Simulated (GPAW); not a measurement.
# ZrCuSi2: band structure with LDA

The system is ZrCuSi2.

```
Zr Cu Si
1.0
     3.70189    0.00000    0.00000
     0.00000    3.70189    0.00000
     0.00000    0.00000    9.14466
Zr Cu Si
2 2 4
Direct
  0.00000 0.50000 0.73408
  0.50000 0.00000 0.26592
  0.50000 0.50000 0.00000
  0.00000 0.00000 0.00000
  0.00000 0.00000 0.50000
  0.50000 0.50000 0.50000
  0.50000 0.00000 0.82964
  0.00000 0.50000 0.17036
```

The cell comes from a database or a generator and needn't be the stable form of this composition.

```
Program             : GPAW 26.7.0
Task                : band structure
Functional          : LDA
Potentials or basis : the program's PAW data sets (release 1.2.1) made for this functional
Cutoff              : 600 eV
Basis               : pw
k mesh              : 5 × 5 × 2
Occupations         : fermi-dirac, width 0.05 eV
Spin                : no spin polarisation
Maxiter             : 150
Band path           : GXMGZRAZ,XR,MA
Band points         : 80
```

| Quantity | Value |
| --- | --- |
| Pressure | -7.7 GPa |
| Largest force | 0.338 eV/Å |
| Band gap along the path | none (metal or under the smearing width) |

Forces on the atoms (eV/Å):
```
Zr   0.000  0.000  0.126
Zr   0.000  0.000 -0.126
Cu   0.000  0.000  0.000
Cu   0.000  0.000  0.000
Si   0.000  0.000  0.000
Si   0.000  0.000  0.000
Si   0.000  0.000  0.338
Si   0.000  0.000 -0.338
```

Stress tensor (GPa, compression positive):
```
-7.38  0.00  0.00
 0.00 -7.38  0.00
 0.00  0.00 -8.28
```

Levels at the corners of the path, in eV from the Fermi level:
```tsv
point	band 27	band 28	band 29	band 30	band 31	band 32	band 33	band 34
Γ	-1.58	-0.70	-0.70	-0.60	1.24	1.26	1.26	2.12
X	-1.02	-1.02	-0.84	-0.84	0.12	0.12	1.41	1.41
M	-2.47	-2.47	-1.38	-1.38	-1.37	-1.37	3.52	3.52
Γ	-1.58	-0.70	-0.70	-0.60	1.24	1.26	1.26	2.12
Z	-1.23	-1.11	-0.97	-0.97	1.05	1.78	1.78	2.08
R	-0.96	-0.96	-0.31	-0.31	0.40	0.40	1.94	1.94
A	-1.91	-1.91	-1.44	-1.44	-1.32	-1.32	2.27	2.27
Z	-1.23	-1.11	-0.97	-0.97	1.05	1.78	1.78	2.08
X	-1.02	-1.02	-0.84	-0.84	0.12	0.12	1.41	1.41
R	-0.96	-0.96	-0.31	-0.31	0.40	0.40	1.94	1.94
M	-2.47	-2.47	-1.38	-1.38	-1.37	-1.37	3.52	3.52
A	-1.91	-1.91	-1.44	-1.44	-1.32	-1.32	2.27	2.27
```

Run time: 7.3 min on 1 thread of Arm Neoverse V1, on a shared host, peak memory 0.87 GiB.

Caveat: with these Cu and Au data sets, volumes or pressures lay over 1.5 % or 2 GPa off other programs in two to four cells of ten.
